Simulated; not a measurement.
Computed with DFT PBE, scalar-relativistic, plane waves, PAW. All cells share a 420 eV cutoff and Γ-centred k meshes spaced at most about 0.3 Å⁻¹ (about 0.25 or finer for metals, 2π included). No spin polarisation.

Each guess is relaxed in cell and atoms at zero pressure, on a coarse mesh first where it starts far from rest and then on a converged one. The steps can't lower the symmetry of the start, but it can rise. Energies are static (0 K, no zero-point motion).

Two unrelaxed guesses for ZrC:

Guess 1.

```yaml
crystal:
  lattice:
    - [1.81700, 1.04905, 2.98954]
    - [-1.81700, 1.04905, 2.98954]
    - [0.00000, -2.09809, 2.98954]
  atoms:
    - { symbol: Zr, position: [0.00000, 0.00000, 0.00000] }
    - { symbol: C, position: [0.75124, 0.75124, 0.75124] }
```

Guess 2.

```yaml
crystal:
  lattice:
    - [3.41537, 0.00000, 0.00000]
    - [-1.70769, 2.95780, 0.00000]
    - [0.00000, 0.00000, 3.29669]
  atoms:
    - { symbol: Zr, position: [0.66667, 0.33333, 0.00000] }
    - { symbol: C, position: [0.33333, 0.66667, 0.50000] }
```

Question: Which guess leads to the lower structure, and by how much?

Answer: Guess 1 ends lower, by 107 meV/atom. Guess 1: R3m at 17.1 Å³/atom → F-43m (zinc blende type) at 16.5 Å³/atom; Guess 2: P-6m2 at 16.7 Å³/atom → P-6m2 (tungsten carbide type) at 13.6 Å³/atom. Counting C atoms around Zr (those within 1.25 times the shortest such distance or 1.15 times the sum of covalent radii), the end of guess 1 has Zr 4 and the end of guess 2 has Zr 6. End of guess 1. Conventional cell: a = 5.091 Å. Around Zr lie 4 C at 2.20 Å; C is surrounded by 4 Zr at 2.20 Å. End of guess 2. Conventional cell: a = 3.270 Å, c = 2.940 Å. Zr has 6 C at 2.39 Å and 2 Zr at 2.94 Å; C is surrounded by 6 Zr at 2.39 Å.

Cells without such a test can be saddle points. Shaken at random and relaxed again, the end of guess 1 came back. Neither end is the lowest form computed: that has the rock salt type, space group Fm-3m (No. 225), is reached from a cell as deposited in COD and lies 0.62 eV/atom below the better end. Some structure types and database cells were kept out of the candidates from the start, so a known form may be missing.
